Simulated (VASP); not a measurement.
Crystal: TiPt.

```xyz
2
Lattice="3.1896 0.0000 0.0000 0.0000 3.1896 0.0000 0.0000 0.0000 3.1896" Properties=species:S:1:pos:R:3 pbc="T T T"
Ti    1.5948    1.5948    1.5948
Pt    0.0000    0.0000    0.0000
```

The cell isn't the ideal one: Au replaced by Pt, lengths x 1.000, strained and moved within the space group.

Base run:

| Item | Value |
| --- | --- |
| Program | VASP 6.6.1 |
| Functional | PBE |
| Potentials or basis | VASP PAW PBE potentials, release 64 (Ti_sv, Pt) |
| Cutoff | 520 eV |
| k mesh | 6 × 6 × 6 |
| Occupations | gaussian, width 0.1 eV |
| Spin | no spin polarisation |

Its results: band gap on the k mesh none (metal or under the smearing width); pressure -2.4 GPa.

Question: The run is repeated on the same cell with these changes: k mesh from 6 × 6 × 6 to 14 × 14 × 14; further incar settings from ALGO = Normal; EDIFF = 1e-07; NBANDS = 18 to ALGO = Fast; EDIFF = 1e-06; NBANDS = 18. What comes out?

Answer: Band gap on the k mesh none (metal or under the smearing width); pressure -1.9 GPa.

Time and hardware: of two timed runs behind this (PBE single point; inputs of 2 atoms), the shorter took 7.6 s of wall time and the longer 62 s, on one MPI rank of Intel Xeon Platinum 8488C (Sapphire Rapids). Launch command: `mpirun -np 1 vasp_std > vasp.out`. The hosts were shared, so the times are rough.
